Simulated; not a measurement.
RbBH4 (F-43m) from a database structure, relaxed with r2SCAN: the symmetry is F-43m (No. 216, cubic); conventional cell a = 6.933 Å, 13.88 Å³ an atom. Around Rb lie 12 H at 2.93 Å and 6 B at 3.47 Å; around B lie 4 H at 1.22 Å and 6 Rb at 3.47 Å; around H lie 1 B at 1.22 Å and 3 Rb at 2.93 Å. The primitive cell holds 6 atoms in 83.30 Å³. (Simulation; spin polarisation is off.)

Computed values: PBE gives a gap of 6.09 eV and PBE0 (25 % exact exchange) 8.10 eV; one over PBE's mean ε∞ is 0.436. HSE06 (4×4×4) gives a least gap of 7.34 eV and a least direct gap of 7.45 eV. r2SCAN's ε∞ is 2.24. PBEsol's static dielectric constant, on its own cell and averaged over directions, is 4.8.

(1) Taking the gap as linear in the share of unscreened exchange, estimate the gap of the hybrid whose share is 1/ε∞.

(2) At what wavelength does absorption set in by HSE06, excitons left aside?

(3) What refractive index and reflectivity at normal incidence follow, below the gap and above the phonons?

(4) As a gate dielectric 3 nm thick, what equivalent oxide thickness and capacitance would it have, with 3.9 for amorphous SiO₂?

Results:

(1) The slope is (8.10 − 6.09)/0.25 = 8.04 eV per unit share, so E_g ≈ 6.09 + 8.04 × 0.436 = 9.60 eV. The run with that share gives 9.61 eV (4×4×4 mesh), +0.02 eV from the straight line.

(2) λ = 1239.84 eV nm/E: 169 nm for the least gap, where it needs phonons and is weak, and 166 nm for direct transitions. That lies in the ultraviolet, so by this gap the crystal is transparent to visible light.

(3) n = √2.24 = 1.497; R = ((n − 1)/(n + 1))² = (0.497/2.497)² = 4.0 % a face.

(4) EOT = t × 3.9/κ = 3 × 3.9/4.8 = 2.44 nm; C/A = ε₀κ/t = 8.854 × 4.8/3 = 14.2 fF/µm². This takes the ideal crystal's mean κ, without interface layers.

Spin-orbit coupling is left out.

The meshes of the hybrids are coarse, so their gaps aren't converged to the digits shown.

Timing: 11 timed runs behind this needed 0.78 to 18 s of wall time each (median 4.6 s), on 4 threads of Arm Neoverse V2. For example: PBE band structure (6 atoms), 1.4 s; PBEsol relaxation (6 atoms), 2 s; PBE relaxation (6 atoms), 2.9 s; PBEsol phonon run, 9.6 s; PBE0 single point (6 atoms), 13 s; HSE06 single point (6 atoms), 13 s. Launch command: `dft run input.yaml --threads 4 --pin off --max-ram 5529MiB --backend cpu --events-out ev --progress --plain --runs-dir out`. This isn't a like-for-like benchmark. The hosts were shared, and the program was a development build.
